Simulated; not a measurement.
## Al2O3 with Mn replacing Al — gradients and hyperfine constants around a point defect

Defect: Mn replacing Al, cell charge +1, 40 atoms; a supercell of Al2O3 (corundum type, R-3c) built from a measured structure from the Crystallography Open Database (COD), with the ions relaxed around the defect (PBE).

Space group R3:H (No. 146); a = 9.5210, c = 12.9956 Å, γ = 120.00°.

| site | Wyckoff | site symmetry | x | y | z |
| --- | --- | --- | --- | --- | --- |
| Mn | 3a | 3. | 0.0000 | 0.0000 | 0.3483 |
| Al2 | 9b | 1 | 0.1654 | 0.8339 | 0.6863 |
| Al5 | 3a | 3. | 0.0000 | 0.9999 | 0.1436 |
| Al6 | 9b | 1 | 0.1656 | 0.8300 | 0.4828 |
| Al9 | 3a | 3. | 0.0000 | 0.0000 | 0.6483 |
| Al10 | 9b | 1 | 0.8319 | 0.1695 | 0.3150 |
| Al13 | 3a | 3. | 0.0000 | 0.0000 | 0.8519 |
| Al14 | 9b | 1 | 0.8341 | 0.1664 | 0.5200 |
| O17 | 9b | 1 | 0.8199 | 0.9869 | 0.5836 |
| O18 | 9b | 1 | 0.3194 | 0.4868 | 0.5842 |
| O19 | 9b | 1 | 0.1545 | 0.1517 | 0.2502 |
| O20 | 9b | 1 | 0.3194 | 0.9869 | 0.5836 |
| O29 | 9b | 1 | 0.1782 | 0.0113 | 0.4161 |
| O30 | 9b | 1 | 0.6802 | 0.5150 | 0.4175 |
| O31 | 9b | 1 | 0.8471 | 0.8464 | 0.7506 |
| O32 | 9b | 1 | 0.6812 | 0.0153 | 0.4178 |

One atom of each set is listed; the run and its k-mesh use a cell of 40 atoms with edges of 7.00, 7.00, 7.00 Å.

Method: Kohn–Sham DFT, PBE, plane waves and PAW, scalar-relativistic, collinear spin, 420 eV cutoff, Γ-centred 3×3×3 k-points, Fermi–Dirac smearing 0.01 eV, cell charge +1. Start moments as typed (μB): 3 on each Mn, none on the rest.

Conventions: |V_zz| ≥ |V_yy| ≥ |V_xx|, η = (V_xx − V_yy)/V_zz, C_Q = eQV_zz/h.

Moments used: Q(55Mn) = 330.0 mb; Q(17O) = -25.58 mb; Q(27Al) = 146.6 mb.

A_iso = (2μ₀/3) g_e μB g_N μN ρ_s(0)/(2S h), the Fermi-contact part, from the all-electron spin density at the nucleus; none is given for heavy atoms that carry spin.

The last gradient column comes from a run on the pure host: its own cell of 10 atoms at the same lattice, PBE, 7×7×7 k-points, ions relaxed with PBE. Small differences can come from the two k-meshes. Its pressure is 7 GPa.

Question: What gradients do the nuclei at and around the defect feel?

Answer: The cell carries 3 unpaired electrons (S = 3/2).

```json
{"site": "Mn", "atoms alike": "1", "distance (Å)": "0.00", "to the next image (Å)": "7.00", "V_zz (10²¹ V/m²)": "0.17", "η": "0.03", "C_Q (MHz)": "1.37", "V_zz (η) in the pure host": "Al 0.56 (0.00)", "m (μB)": "2.39", "A_iso (MHz)": "-130.5 (55Mn)"}
{"site": "O29", "atoms alike": "3", "distance (Å)": "1.87", "to the next image (Å)": "5.36", "V_zz (10²¹ V/m²)": "5.86", "η": "0.74", "C_Q (MHz)": "-3.63", "V_zz (η) in the pure host": "-3.88 (0.51)", "m (μB)": "0.04", "A_iso (MHz)": "-0.5 (17O)"}
{"site": "O19", "atoms alike": "3", "distance (Å)": "1.94", "to the next image (Å)": "5.29", "V_zz (10²¹ V/m²)": "-4.95", "η": "0.99", "C_Q (MHz)": "3.06", "V_zz (η) in the pure host": "-3.88 (0.51)", "m (μB)": "0.00", "A_iso (MHz)": "-0.5 (17O)"}
{"site": "Al5", "atoms alike": "1", "distance (Å)": "2.66", "to the next image (Å)": "5.75", "V_zz (10²¹ V/m²)": "1.22", "η": "0.00", "C_Q (MHz)": "4.33", "V_zz (η) in the pure host": "0.56 (0.00)", "m (μB)": "0.00", "A_iso (MHz)": "2.4 (27Al)"}
{"site": "Al10", "atoms alike": "3", "distance (Å)": "2.82", "to the next image (Å)": "5.48", "V_zz (10²¹ V/m²)": "0.54", "η": "0.99", "C_Q (MHz)": "1.91", "V_zz (η) in the pure host": "0.56 (0.00)", "m (μB)": "0.00", "A_iso (MHz)": "5.5 (27Al)"}
{"site": "O32", "atoms alike": "3", "distance (Å)": "3.24", "to the next image (Å)": "4.62", "V_zz (10²¹ V/m²)": "-3.62", "η": "0.47", "C_Q (MHz)": "2.24", "V_zz (η) in the pure host": "-3.88 (0.51)", "m (μB)": "0.00", "A_iso (MHz)": "-0.2 (17O)"}
{"site": "O18", "atoms alike": "3", "distance (Å)": "4.42", "to the next image (Å)": "5.10", "V_zz (10²¹ V/m²)": "-3.71", "η": "0.51", "C_Q (MHz)": "2.29", "V_zz (η) in the pure host": "-3.88 (0.51)", "m (μB)": "0.00", "A_iso (MHz)": "0.0 (17O)"}
{"site": "Al13", "atoms alike": "1", "distance (Å)": "5.89", "to the next image (Å)": "5.89", "V_zz (10²¹ V/m²)": "0.45", "η": "0.01", "C_Q (MHz)": "1.60", "V_zz (η) in the pure host": "0.56 (0.00)", "m (μB)": "0.00", "A_iso (MHz)": "0.1 (27Al)"}
```

The nearest sites are listed, then the nearest (where missing) and the farthest of each element: 8 of 16 sites, with |V_zz| up to 4.07 on the others.

Against the pure host, among the host's own atoms, the gradient tensor moves most on O19 at 1.94 Å, by 4.40 along its most changed direction (V_zz from -3.88 to -4.95); on Al13, the farthest listed (5.89 Å), it moves by 0.11. On O29 the largest value lies along another axis than in the host, so the two V_zz can't be compared directly.

The impurity has 6 O at 1.87–1.94 Å.

The defect repeats with the cell of 40 atoms, so it feels its images. Al13 lies about as near to a second image as to the first, so V_zz and η there (zeros too) aren't those beside a lone defect. The centre was started off its lattice site, so that it could distort. A uniform background compensates the cell's charge. The cell keeps the host's lattice, and with the defect in it the PBE pressure is 11 GPa (in a charged cell this depends on the convention for the mean potential). Where η is near 1 the sign of V_zz means little. Semilocal functionals spread defect spins too far and underestimate core polarisation. Measured constants also hold orbital terms, which on transition-metal ions can be as large as the contact part and opposite in sign.

Run times: of two timed runs behind this (inputs of 10 to 40 atoms), the shorter needed 36 s of wall time and the longer 3.2 min, on 1 to 4 threads of Arm Neoverse N1 or Arm Neoverse V2. Launch command of the longer: `dft run input.yaml --threads 4 --pin off --max-ram 8192MiB --backend cpu --events-out ev --progress --plain --runs-dir out`. The machines were shared, and the program was a development build.
